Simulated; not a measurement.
The system is BaZn.

```xyz
2
Lattice="4.0785 0.0000 0.0000 0.0000 4.0785 0.0000 0.0000 0.0000 4.0785" Properties=species:S:1:pos:R:3 pbc="T T T"
Ba    0.0000    0.0000    0.0000
Zn    2.0393    2.0393    2.0393
```

The cell comes from a database or a generator and needn't be the stable form of this composition.

- Program: an electronic-structure code
- Task: single point
- Functional: PBE
- Potentials or basis: all-electron LAPW, scalar-relativistic
- Cutoff: 126 eV (chosen from the basis error)
- Basis error allowed: 0.001 eV/atom
- k mesh: 7 × 7 × 7
- Occupations: fermi-dirac, width 0.05 eV
- Spin: no spin polarisation

On this cell: pressure 0.4 GPa; largest force zero by symmetry; band gap on the k mesh none (metal or under the smearing width).

The same run follows on a disturbed copy (atoms moved at random, drawn with an rms of 0.05 Å):

```
CELL_PARAMETERS angstrom
4.07851 0.00000 0.00000
0.00000 4.07851 0.00000
0.00000 0.00000 4.07851
ATOMIC_POSITIONS crystal
Ba 0.99201 0.99925 0.00335
Zn 0.49817 0.50186 0.48470
```

What changes?

The energy (extrapolated to zero smearing) moves by +2.7 meV/atom; pressure 0.4 GPa; largest force 0.132 eV/Å; band gap on the k mesh none (metal or under the smearing width).

Forces in eV/Å, atoms in the order of the input:
```
Ba   0.041  0.018 -0.124
Zn  -0.041 -0.018  0.124
```

Timing: of two timed runs behind this (PBE single point; inputs of 2 atoms), the shorter needed 4.9 s of wall time and the longer 58 s, on one thread of Arm Neoverse V2. Launch command: `dft run input.yaml --threads 1 --pin off --max-ram 3072MiB --backend cpu --events-out ev --progress --plain --runs-dir out`. The hosts were shared, so the times are rough. The program was a development build.
